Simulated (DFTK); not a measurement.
PbO (Litharge), 4 atoms in the cell. The structure is tetragonal, space group P4/nmm (No. 129). The conventional cell has a = 3.990 Å, b = 3.990 Å, c = 5.010 Å, α = 90.00°, β = 90.00°, γ = 90.00°. Around Pb (site symmetry 4mm) lie 4 O at 2.33 Å. O (site symmetry -4m2) has 4 Pb at 2.33 Å as nearest neighbours. 

| Property | Result |
| --- | --- |
| Program | DFTK 0.8.2 |
| Task | band structure |
| Functional | LDA |
| Potentials or basis | SG15 1.2 (PBE) |
| Cutoff | 1225 eV |
| k mesh | 5 × 5 × 4 |
| Occupations | fermi-dirac, width 0.05 eV |
| Spin | no spin polarisation |
| Valence electrons | O 6, Pb 14 |
| SCF tolerance on the density | 1e-06 |

Potentials or basis: SG15 1.2 (PBE).

Launch:

```bash
$ julia --threads=1 run.jl  # save.jl only writes the numbers to a file and isn't shown; printed stress counts tension as positive; times include loading and compiling
```

Hardware: 1 thread of Intel(R) Xeon(R) 6975P-C (Granite Rapids), on a shared host.

Task: How long does it take, and how much memory?

Result: Wall time 3.4 min on 1 thread of Intel(R) Xeon(R) 6975P-C (Granite Rapids), on a shared host, peak memory 2.8 GiB. Counts: scf iterations 13, k points 18, plane waves 7802, bands 25.
